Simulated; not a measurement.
## Field gradients against strain in TlBiS₂

```yaml
crystal:
  lattice:
    - [2.05205, 1.18475, 7.29067]
    - [-2.05205, 1.18475, 7.29067]
    - [0.00000, -2.36950, 7.29067]
  atoms:
    - { symbol: Tl, position: [0.50000, 0.50000, 0.50000] }
    - { symbol: Bi, position: [0.00000, 0.00000, 0.00000] }
    - { symbol: S, position: [0.26240, 0.26240, 0.26240] }
    - { symbol: S, position: [0.73760, 0.73760, 0.73760] }
```

Atoms are numbered in the order listed.

Structure: COD 2209681, as refined from experiment and not relaxed.

Theory: DFT, PBEsol, all-electron PAW with datasets made for the crystal, scalar-relativistic.

Sampling and basis: a Γ-centred 8×8×8 k mesh, Fermi–Dirac smearing of 0.03 eV, cutoff 260 eV (chosen by the program for this cell), no spin polarisation.

The cell is scaled evenly. Fractional coordinates are held (clamped ions).

The columns are Cartesian components of the electric field gradient at the nuclei, in 10²¹ V/m².

Spin–orbit coupling is left out, which moves gradients at and beside heavy atoms by some per cent and at worst by a factor of two.

Only quantities that a quadratic follows smoothly over the whole series are listed; rougher ones are left out.

```tsv
ln(V/Vcell)	Vzz at Tl1	Vzz at Bi2
-0.0619	-8.04	2.11
-0.0408	-7.83	2.01
-0.0101	-7.54	1.83
0.0000	-7.45	1.76
0.0100	-7.36	1.69
0.0198	-7.28	1.62
0.0392	-7.11	1.48
0.0583	-6.95	1.33
```

Task: Fit the series and give the gradient–strain slopes.

Result: Least-squares fits y = p0 + p1 x + p2 x² to the rows give Vzz at Tl1: p1 = 9.01, p2 = -7.9; Vzz at Bi2: p1 = -6.59, p2 = -14. The slopes p1 are in 10²¹ V/m² per unit strain, for clamped ions.

Task: One run, at ln(V/Vcell) = -0.0202, is withheld. Predict its row.

Result: The fits give -7.64, 1.89; the run gave -7.64, 1.89.

Time and hardware: 9 timed runs behind this (inputs of 4 atoms) took 11 to 37 s of wall time each (median 21 s), on one thread of Arm Neoverse V2 or Intel Xeon 6975P-C (Granite Rapids). Launch command: `dft run input.yaml --threads 1 --pin off --max-ram 4096MiB --backend cpu --events-out ev --progress --plain --runs-dir out`. The hosts were shared with other jobs. The program was a development build.
